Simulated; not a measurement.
# Ti₂C: strain energy, fitted

Ti₂C, R-3m, a = 3.053 Å, c = 14.318 Å. The structure is a Materials Project entry; whether it is the stable form wasn't checked. The program: PBEsol, PAW, 420 eV, Γ-centred 12×12×4 mesh on 9 atoms, Gaussian smearing 0.10 eV; no spin polarisation. Series: biaxial strain in the a-b plane, c and atoms relaxed; x is the strain in per cent. y is the free energy over the unstrained cell, V0 = 12.840 Å³/atom.

| x (%) | y (meV/atom) |
| --- | --- |
| -3.0 | 27.91 |
| -2.0 | 12.12 |
| -1.0 | 2.99 |
| 0.0 | 0.00 |
| 1.0 | ? |
| 2.0 | 11.53 |
| 3.0 | 25.53 |

Q: Fit y = c2 x² + c3 x³ to the other rows, turn c2 into a modulus, and predict the missing energy.

A: Least squares on the rows shown. y = 2.9667 x² − 0.043480 x³. In eV per unit strain² c2 is 29.67; M is the biaxial modulus (E = M V0 ε²): 29.67 × 160.2 / (12.840) = 370 GPa. At x = 1.0 the fit asked for gives 2.92 meV/atom. The run gave 2.91 meV/atom, so the fit is 0.01 meV/atom too high, within the rms miss on the fitted rows (0.05 meV/atom).

Wall times with 9 atoms in the input, where recorded: PBEsol single point, 14 s; PBEsol cell relaxation (6 runs), 60 to 65 s each. They ran on one thread of Intel Xeon 6975P-C (Granite Rapids). This isn't a like-for-like benchmark. The hosts were shared, and the program was a development build.
